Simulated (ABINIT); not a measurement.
# SrFeO3 (Pm-3m) in ABINIT: equation of state with LDA

Aim: the equation of state of SrFeO3 with LDA.

Program: ABINIT 10.8.3 (patched build). These are calculated values, not measurements. Logs are shortened: lines on timing, memory, paths and dates and some standing lists are left out, and cuts for length are marked. The log counts tension as positive stress, the text compression.

### 1 Starting point

Symmetry: Pm-3m, No. 221, cubic system. Conventional cell: a = 3.829 Å, b = 3.829 Å, c = 3.829 Å, α = 90.00°, β = 90.00°, γ = 90.00°. Sr (site symmetry m-3m) is surrounded by 12 O at 2.71 Å. Fe (site symmetry m-3m) has 6 O at 1.91 Å as nearest neighbours. O (site symmetry 4/mmm) has 2 Fe at 1.91 Å as nearest neighbours.

The cell is a database's computed one.

### 2 Equation of state, LDA, collinear spin, ferromagnetic start

run.abi reads:

```
# Datasets: one volume each
ndtset 7
scalecart1 3*0.9795861087
scalecart2 3*0.9864848297
scalecart3 3*0.9932883884
scalecart4 3*1.0000000000
scalecart5 3*1.0066227096
scalecart6 3*1.0131594038
scalecart7 3*1.0196128224

# Pseudopotentials
pp_dirpath "./"
pseudos "Sr.LDA_PW-JTH.xml, Fe.LDA_PW-JTH.xml, O.LDA_PW-JTH.xml"

# Structure
acell 3*1.0
rprim
     7.2354094515     0.0000000000     0.0000000000
     0.0000000000     7.2354094515     0.0000000000
     0.0000000000     0.0000000000     7.2354094515
ntypat 3
znucl 38 26 8
natom 5
typat 1 2 3 3 3
xred
     0.0000000000     0.0000000000     0.0000000000
     0.5000000000     0.5000000000     0.5000000000
     0.5000000000     0.5000000000     0.0000000000
     0.5000000000     0.0000000000     0.5000000000
     0.0000000000     0.5000000000     0.5000000000

# Plane-wave basis
ecut 26.0
pawecutdg 48.0

# k points
kptopt 1
ngkpt 7 7 7
nshiftk 1
shiftk 0.0 0.0 0.0

# Exchange and correlation
ixc 7

# Bands and occupations
nband 28
occopt 3
tsmear 0.05 eV

# Spin
nsppol 2
spinat
     0.0000000000     0.0000000000     0.0000000000
     0.0000000000     0.0000000000     3.0000000000
     0.0000000000     0.0000000000     0.0000000000
     0.0000000000     0.0000000000     0.0000000000
     0.0000000000     0.0000000000     0.0000000000

# SCF cycle
nstep 100
tolvrs 1.0e-9

# Output
iomode 3
prtwf 0
prtden 0
prteig 0
prtebands 0
enunit 1
```

Potentials or basis: JTH PAW LDA v2.0.

Started as:

```console
$ mpirun --bind-to none -np 4 abinit run.abi > log 2>&1
```

run.abo:

```text
.Version 10.8.3 of ABINIT
 DATASET    1 : space group Pm -3 m (#221); Bravais cP (primitive cubic)
================================================================================
 Values of the parameters that define the memory need for DATASET  1.
     intxc =       0    ionmov =       0      iscf =      17    lmnmax =      18
     lnmax =       6     mgfft =      36  mpssoang =       3    mqgrid =    3001
     natom =       5  nloc_mem =       2    nspden =       2   nspinor =       1
    nsppol =       2      nsym =      48    n1xccc =       1    ntypat =       3
    occopt =       3   xclevel =       1
       mpw =        2278          nfft =       46656          nkpt =          20
Pmy_natom=         2
 PAW method is used; the additional fine FFT grid is defined by:
   mgfftf=        48    nfftf =    110592
================================================================================
================================================================================
[... 77 lines left out ...]
================================================================================
 Values of the parameters that define the memory need for DATASET  7.
     intxc =       0    ionmov =       0      iscf =      17    lmnmax =      18
     lnmax =       6     mgfft =      36  mpssoang =       3    mqgrid =    3001
     natom =       5  nloc_mem =       2    nspden =       2   nspinor =       1
    nsppol =       2      nsym =      48    n1xccc =       1    ntypat =       3
    occopt =       3   xclevel =       1
       mpw =        2558          nfft =       46656          nkpt =          20
Pmy_natom=         2
 PAW method is used; the additional fine FFT grid is defined by:
   mgfftf=        48    nfftf =    110592
================================================================================
================================================================================

--------------------------------------------------------------------------------
------------- Echo of variables that govern the present computation ------------
--------------------------------------------------------------------------------
 -outvars: echo values of preprocessed input variables --------
            acell      1.0000000000E+00  1.0000000000E+00  1.0000000000E+00 Bohr
              amu      8.76200000E+01  5.58470000E+01  1.59994000E+01
             ecut      2.60000000E+01 Hartree
           enunit           1
              ixc           7
           jdtset        1    2    3    4    5    6    7
         kptrlatt        7    0    0      0    7    0      0    0    7
          kptrlen1     4.96139461E+01
          kptrlen2     4.99633516E+01
          kptrlen3     5.03079374E+01
          kptrlen4     5.06478662E+01
          kptrlen5     5.09832923E+01
          kptrlen6     5.13143619E+01
          kptrlen7     5.16412138E+01
            natom           5
            nband          28
           ndtset           7
            ngfft          36      36      36
          ngfftdg          48      48      48
             nkpt          20
           nspden           2
           nsppol           2
            nstep         100
             nsym          48
           ntypat           3
           occopt           3
        pawecutdg      4.80000000E+01 Hartree
           prtden           0
        prtebands           0
           prteig           0
            prtwf           0
            rprim1     7.0877065894E+00  0.0000000000E+00  0.0000000000E+00
                       0.0000000000E+00  7.0877065894E+00  0.0000000000E+00
                       0.0000000000E+00  0.0000000000E+00  7.0877065894E+00
            rprim2     7.1376216606E+00  0.0000000000E+00  0.0000000000E+00
                       0.0000000000E+00  7.1376216606E+00  0.0000000000E+00
                       0.0000000000E+00  0.0000000000E+00  7.1376216606E+00
            rprim3     7.1868481935E+00  0.0000000000E+00  0.0000000000E+00
                       0.0000000000E+00  7.1868481935E+00  0.0000000000E+00
                       0.0000000000E+00  0.0000000000E+00  7.1868481935E+00
            rprim4     7.2354094515E+00  0.0000000000E+00  0.0000000000E+00
                       0.0000000000E+00  7.2354094515E+00  0.0000000000E+00
                       0.0000000000E+00  0.0000000000E+00  7.2354094515E+00
            rprim5     7.2833274671E+00  0.0000000000E+00  0.0000000000E+00
                       0.0000000000E+00  7.2833274671E+00  0.0000000000E+00
                       0.0000000000E+00  0.0000000000E+00  7.2833274671E+00
            rprim6     7.3306231261E+00  0.0000000000E+00  0.0000000000E+00
                       0.0000000000E+00  7.3306231261E+00  0.0000000000E+00
                       0.0000000000E+00  0.0000000000E+00  7.3306231261E+00
            rprim7     7.3773162521E+00  0.0000000000E+00  0.0000000000E+00
                       0.0000000000E+00  7.3773162521E+00  0.0000000000E+00
                       0.0000000000E+00  0.0000000000E+00  7.3773162521E+00
          spgroup         221
           spinat      0.0000000000E+00  0.0000000000E+00  0.0000000000E+00
                       0.0000000000E+00  0.0000000000E+00  3.0000000000E+00
                       0.0000000000E+00  0.0000000000E+00  0.0000000000E+00
                       0.0000000000E+00  0.0000000000E+00  0.0000000000E+00
                       0.0000000000E+00  0.0000000000E+00  0.0000000000E+00
           tolvrs      1.00000000E-09
           tsmear      1.83746611E-03 Hartree
            typat      1  2  3  3  3
           useylm           1
           xangst1     0.0000000000E+00  0.0000000000E+00  0.0000000000E+00
                       1.8753264011E+00  1.8753264011E+00  1.8753264011E+00
                       1.8753264011E+00  1.8753264011E+00  0.0000000000E+00
                       1.8753264011E+00  0.0000000000E+00  1.8753264011E+00
                       0.0000000000E+00  1.8753264011E+00  1.8753264011E+00
           xangst2     0.0000000000E+00  0.0000000000E+00  0.0000000000E+00
                       1.8885333601E+00  1.8885333601E+00  1.8885333601E+00
                       1.8885333601E+00  1.8885333601E+00  0.0000000000E+00
                       1.8885333601E+00  0.0000000000E+00  1.8885333601E+00
                       0.0000000000E+00  1.8885333601E+00  1.8885333601E+00
           xangst3     0.0000000000E+00  0.0000000000E+00  0.0000000000E+00
                       1.9015581398E+00  1.9015581398E+00  1.9015581398E+00
                       1.9015581398E+00  1.9015581398E+00  0.0000000000E+00
                       1.9015581398E+00  0.0000000000E+00  1.9015581398E+00
                       0.0000000000E+00  1.9015581398E+00  1.9015581398E+00
           xangst4     0.0000000000E+00  0.0000000000E+00  0.0000000000E+00
                       1.9144068953E+00  1.9144068953E+00  1.9144068953E+00
[... 38 lines left out ...]
            xcart5     0.0000000000E+00  0.0000000000E+00  0.0000000000E+00
                       3.6416637336E+00  3.6416637336E+00  3.6416637336E+00
                       3.6416637336E+00  3.6416637336E+00  0.0000000000E+00
                       3.6416637336E+00  0.0000000000E+00  3.6416637336E+00
                       0.0000000000E+00  3.6416637336E+00  3.6416637336E+00
            xcart6     0.0000000000E+00  0.0000000000E+00  0.0000000000E+00
                       3.6653115631E+00  3.6653115631E+00  3.6653115631E+00
                       3.6653115631E+00  3.6653115631E+00  0.0000000000E+00
                       3.6653115631E+00  0.0000000000E+00  3.6653115631E+00
                       0.0000000000E+00  3.6653115631E+00  3.6653115631E+00
            xcart7     0.0000000000E+00  0.0000000000E+00  0.0000000000E+00
                       3.6886581260E+00  3.6886581260E+00  3.6886581260E+00
                       3.6886581260E+00  3.6886581260E+00  0.0000000000E+00
                       3.6886581260E+00  0.0000000000E+00  3.6886581260E+00
                       0.0000000000E+00  3.6886581260E+00  3.6886581260E+00
             xred      0.0000000000E+00  0.0000000000E+00  0.0000000000E+00
                       5.0000000000E-01  5.0000000000E-01  5.0000000000E-01
                       5.0000000000E-01  5.0000000000E-01  0.0000000000E+00
                       5.0000000000E-01  0.0000000000E+00  5.0000000000E-01
                       0.0000000000E+00  5.0000000000E-01  5.0000000000E-01
            znucl       38.00000   26.00000    8.00000

================================================================================

 chkinp: Checking input parameters for consistency, jdtset=   1.

 chkinp: Checking input parameters for consistency, jdtset=   2.
[... 35 lines left out ...]
 getcut: wavevector=  0.0000  0.0000  0.0000  ngfft=  36  36  36
         ecut(hartree)=     26.000   => boxcut(ratio)=   2.21281

 getcut : COMMENT -
  Note that boxcut > 2.2 ; recall that boxcut=Gcut(box)/Gcut(sphere) = 2
  is sufficient for exact treatment of convolution.
  Such a large boxcut is a waste : you could raise ecut
  e.g. ecut=   31.827557 Hartrees makes boxcut=2

 Fine grid specifications (used for densities):

 getcut: wavevector=  0.0000  0.0000  0.0000  ngfft=  48  48  48
         ecut(hartree)=     48.000   => boxcut(ratio)=   2.17145

--- Pseudopotential description ------------------------------------------------
- pspini: atom type   1  psp file is ./Sr.LDA_PW-JTH.xml
 Pseudopotential format is: paw10
 basis_size (lnmax)=  6 (lmn_size= 18), orbitals=   0   0   1   1   2   2
 Spheres core radius: rc_sph= 2.20669967
 Shapefunction is SIN type: shapef(r)=[sin(pi*r/rshp)/(pi*r/rshp)]**2
 Radius for shape functions =  1.70850426
 Compensation charge density is not taken into account in XC energy/potential

- pspini: atom type   2  psp file is ./Fe.LDA_PW-JTH.xml
 Pseudopotential format is: paw10
 basis_size (lnmax)=  6 (lmn_size= 18), orbitals=   0   0   1   1   2   2
 Spheres core radius: rc_sph= 2.11531574
 Shapefunction is SIN type: shapef(r)=[sin(pi*r/rshp)/(pi*r/rshp)]**2
 Radius for shape functions =  1.80687083
 Compensation charge density is not taken into account in XC energy/potential

- pspini: atom type   3  psp file is ./O.LDA_PW-JTH.xml
 Pseudopotential format is: paw10
 basis_size (lnmax)=  4 (lmn_size=  8), orbitals=   0   0   1   1
 Spheres core radius: rc_sph= 1.41465230
 Shapefunction is SIN type: shapef(r)=[sin(pi*r/rshp)/(pi*r/rshp)]**2
 Radius for shape functions =  1.20231231
 Compensation charge density is not taken into account in XC energy/potential

   2.97190208E+03                                ecore*ucvol(ha*bohr**3)
--------------------------------------------------------------------------------

================================================================================

--- !BeginCycle
iteration_state: {dtset: 1, }
solver: {iscf: 17, nstep: 100, nline: 4, wfoptalg: 10, }
tolerances: {tolvrs: 1.00E-09, }
...
[... 1580 lines left out ...]
-Cartesian components of stress tensor (GPa)         [Pressure= -1.8436E+01 GPa]
- sigma(1 1)=  1.84355631E+01  sigma(3 2)=  0.00000000E+00
- sigma(2 2)=  1.84355631E+01  sigma(3 1)=  0.00000000E+00
- sigma(3 3)=  1.84355631E+01  sigma(2 1)=  0.00000000E+00

== END DATASET(S) ==============================================================
================================================================================

 -outvars: echo values of variables after computation  --------
            acell      1.0000000000E+00  1.0000000000E+00  1.0000000000E+00 Bohr
           etotal1    -2.0432958061E+02
           etotal2    -2.0432834686E+02
           etotal3    -2.0432624241E+02
           etotal4    -2.0432333593E+02
           etotal5    -2.0431974119E+02
           etotal6    -2.0431562099E+02
           etotal7    -2.0431116026E+02
            fcart1    -0.0000000000E+00 -0.0000000000E+00 -0.0000000000E+00
                      -0.0000000000E+00 -0.0000000000E+00 -0.0000000000E+00
                      -0.0000000000E+00 -0.0000000000E+00 -0.0000000000E+00
                      -0.0000000000E+00 -0.0000000000E+00 -0.0000000000E+00
                      -0.0000000000E+00 -0.0000000000E+00 -0.0000000000E+00
            fcart2    -0.0000000000E+00 -0.0000000000E+00 -0.0000000000E+00
                      -0.0000000000E+00 -0.0000000000E+00 -0.0000000000E+00
                      -0.0000000000E+00 -0.0000000000E+00 -0.0000000000E+00
                      -0.0000000000E+00 -0.0000000000E+00 -0.0000000000E+00
                      -0.0000000000E+00 -0.0000000000E+00 -0.0000000000E+00
[... 80 lines left out ...]
           xangst5     0.0000000000E+00  0.0000000000E+00  0.0000000000E+00
                       1.9270854563E+00  1.9270854563E+00  1.9270854563E+00
                       1.9270854563E+00  1.9270854563E+00  0.0000000000E+00
                       1.9270854563E+00  0.0000000000E+00  1.9270854563E+00
                       0.0000000000E+00  1.9270854563E+00  1.9270854563E+00
           xangst6     0.0000000000E+00  0.0000000000E+00  0.0000000000E+00
                       1.9395993487E+00  1.9395993487E+00  1.9395993487E+00
                       1.9395993487E+00  1.9395993487E+00  0.0000000000E+00
                       1.9395993487E+00  0.0000000000E+00  1.9395993487E+00
                       0.0000000000E+00  1.9395993487E+00  1.9395993487E+00
           xangst7     0.0000000000E+00  0.0000000000E+00  0.0000000000E+00
                       1.9519538178E+00  1.9519538178E+00  1.9519538178E+00
                       1.9519538178E+00  1.9519538178E+00  0.0000000000E+00
                       1.9519538178E+00  0.0000000000E+00  1.9519538178E+00
                       0.0000000000E+00  1.9519538178E+00  1.9519538178E+00
             xred      0.0000000000E+00  0.0000000000E+00  0.0000000000E+00
                       5.0000000000E-01  5.0000000000E-01  5.0000000000E-01
                       5.0000000000E-01  5.0000000000E-01  0.0000000000E+00
                       5.0000000000E-01  0.0000000000E+00  5.0000000000E-01
                       0.0000000000E+00  5.0000000000E-01  5.0000000000E-01
 Calculation completed.
```

Run time: 5.6 min. Hardware: 4 MPI ranks of Arm Neoverse V2, shared host; peak memory 0.68 GiB.

Results:

- Equilibrium volume: 10.43 Å³/atom (rough: see the caveat)
- Bulk modulus: 227 GPa (rough)

Energy against volume, from the lowest point:
```
volume (Å³/atom)  energy (meV/atom)
          10.552               0.00
          10.777               6.71
          11.001              18.17
          11.226              33.99
          11.450              53.55
          11.675              75.97
          11.899             100.25
```

Caveat: pressures at fixed basis lie under the slope of the energies; the fit is doubtful: noisy points or a state that changes with volume; the minimum lies near or beyond the end of the volumes run.
